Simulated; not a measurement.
Crystal: CrSBr.

```xyz
6
Lattice="3.5405 0.0000 0.0000 0.0000 4.7555 0.0000 0.0000 0.0000 8.3940" Properties=species:S:1:pos:R:3 pbc="T T T"
Br    1.7702    2.3777    2.8040
Br    0.0000    0.0000    5.5901
Cr    0.0000    2.3777    1.0178
Cr    1.7702    0.0000    7.3762
S     0.0000    0.0000    0.5918
S     1.7702    2.3777    7.8023
```

The cell is a database's computed one.

Base run:

```yaml
Program: an electronic-structure code
Functional: PBE
Potentials_or_basis: all-electron LAPW, scalar-relativistic
Cutoff: 258 eV (chosen from the basis error)
Basis_error_allowed: 0.002 eV/atom
k_mesh: 8 × 6 × 3
Occupations: fermi-dirac, width 0.05 eV
Spin: collinear spin, ferromagnetic start
Starting_moments: "[0.0, 0.0, 3.0, 3.0, 0.0, 0.0] μB"
```

Its results: band gap on the k mesh 0.45 eV, direct; pressure 0.2 GPa; net moment 6.00 μB per cell; site moments Br +0.01; Cr +2.91; S -0.10 μB; largest force 0.137 eV/Å.

Task: The run is repeated on the same cell with these changes: functional from PBE to LDA. What comes out?

Result: Band gap on the k mesh 0.16 eV, direct; pressure -5.3 GPa; net moment 6.00 μB per cell; site moments Br +0.02; Cr +2.89; S -0.09 μB; largest force 0.499 eV/Å.

LDA binds more tightly than PBE, so the same cell stands under less pressure.

Caveats: only a ferromagnetic start was run, and an antiferromagnetic order may lie lower in energy.

A k mesh can miss the band edges.

Wall time of the runs with 6 atoms in the input: LDA band structure, 61 s; PBE band structure, 69 s. They ran on 4 threads of AMD EPYC 7R13 (Zen 3). Launch command: `dft run input.yaml --threads 4 --pin off --max-ram 14336MiB --backend cpu --events-out ev --progress --plain --runs-dir out`. This isn't a like-for-like benchmark. The hosts were shared with other jobs. The program was a development build.
